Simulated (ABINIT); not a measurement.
Here is an ABINIT 10.8.3 (patched build) calculation.

File run.abi:

```
# Pseudopotentials
pp_dirpath "./"
pseudos "Pt.GGA_PBE-JTH.xml, Mn.GGA_PBE-JTH.xml"

# Structure
acell 3*1.0 Angstrom
rprim
     3.9000000000     0.0000000000     0.0000000000
     0.0000000000     3.9000000000     0.0000000000
     0.0000000000     0.0000000000     3.9000000000
ntypat 2
znucl 78 25
natom 4
typat 1 1 1 2
xred
     0.5000000000     0.5000000000     0.0000000000
     0.5000000000     0.0000000000     0.5000000000
     0.0000000000     0.5000000000     0.5000000000
     0.0000000000     0.0000000000     0.0000000000

# Plane-wave basis
ecut 26.0
pawecutdg 48.0
pawxcdev 0

# k points
kptopt 1
ngkpt 7 7 7
nshiftk 1
shiftk 0.0 0.0 0.0

# Exchange and correlation
ixc -116133

# Bands and occupations
nband 28
occopt 3
tsmear 0.05 eV

# Spin
nsppol 2
spinat
     0.0000000000     0.0000000000     0.0000000000
     0.0000000000     0.0000000000     0.0000000000
     0.0000000000     0.0000000000     0.0000000000
     0.0000000000     0.0000000000     5.0000000000

# SCF cycle
nstep 100
tolvrs 1.0e-9

# Output
iomode 3
prtwf 0
prteig 0
prtebands 0
enunit 2
prtden 1
prtvha 1
prtvclmb 1
prtpot 1
```

Potentials or basis: JTH PAW PBE v2.0.

Command:

```bash
$ abinit run.abi > log 2>&1
```

(1) Estimate the pressure.

(2) Predict the site moments.

## Answers

(1) -3.8 GPa.

(2) Pt +0.14; Mn +3.64 μB.

Caveat: the PAW data sets were made with another functional, which shifts forces and pressure a little.

The PBEsol single point behind this (4 atoms in its input) took 4.3 min of wall time on one thread of Arm Neoverse V2. The host was shared, so the time is rough.
